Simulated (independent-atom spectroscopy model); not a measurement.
# Electron backscattering and penetration of Cs₂HfI₆

Material: Cs₂HfI₆, density 5.119 g/cm³ (from a cell in the Crystallography Open Database). Simulated by single-scattering Monte Carlo in a thick homogeneous target (6000 tracks per energy, so values carry statistical noise): Dirac partial-wave elastic cross sections of free atoms and continuous slowing down by the Joy-Luo formula, without straggling or secondary electrons. Tracks are followed down to 3 % of the beam energy or 100 eV, whichever is larger.

Beam tilt 70° from the normal.

```
beam (keV)  backscatter coefficient  mean exit energy / beam energy  depth holding 99 % of tracks (nm)  median deposition depth (nm)  radius holding 90 % of exits (nm)
         5                     0.64                            0.82                                200                            45                                110
        15                     0.65                            0.84                               1100                           270                                580
        50                     0.67                            0.86                               7400                          1900                               3800
```

Run: 1.6 s of CPU time on 1 thread of Intel(R) Xeon(R) Processor @ 2.60GHz (shared host), peak memory 0.87 GiB.
